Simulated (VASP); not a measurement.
Crystal: NiH.

```
Ni H
1.0
     0.00000    1.83867    1.83867
     1.83867    0.00000    1.83867
     1.83867    1.83867    0.00000
Ni H
1 1
Direct
  0.00000 0.00000 0.00000
  0.50000 0.50000 0.50000
```

The cell comes from a database or a generator and needn't be the stable form of this composition.

* Program: VASP 6.6.1
* Task: relaxation of cell and atoms
* Functional: PBE
* Potentials or basis: VASP PAW PBE potentials, release 64 (Ni, H)
* Cutoff: 600 eV
* k mesh: 10 × 10 × 10
* Occupations: gaussian, width 0.1 eV
* Spin: no spin polarisation

At the start: pressure 7.9 GPa; volume 6.22 Å³/atom.

How do energy, volume and symmetry change on relaxing?

Over 3 steps the energy falls by 5.6 meV/atom and the volume is 6.45 Å³/atom (+3.8 %); space group Fm-3m (No. 225, to 0.05 Å).

The path:
| step | energy change (eV) | largest force (eV/Å) | pressure (GPa) | volume (Å³) |
| --- | --- | --- | --- | --- |
| 1 | 0.0000 | 0.0000 | 7.95 | 12.43 |
| 2 | -0.0108 | 0.0000 | -1.42 | 13.00 |
| 3 | -0.0112 | 0.0000 | 0.01 | 12.90 |

Final structure:
```
Ni H
1.0
     0.00000    1.86143    1.86143
     1.86143    0.00000    1.86143
     1.86143    1.86143    0.00000
Ni H
1 1
Direct
  0.00000 0.00000 0.00000
  0.50000 0.50000 0.50000
```

Time and hardware: the PBE cell relaxation behind this (2 atoms in its input) took 12 s of wall time on one MPI rank of AMD EPYC 9R45 (Zen 5). Launch command: `mpirun -np 1 vasp_std > vasp.out`. The host was shared with other jobs.
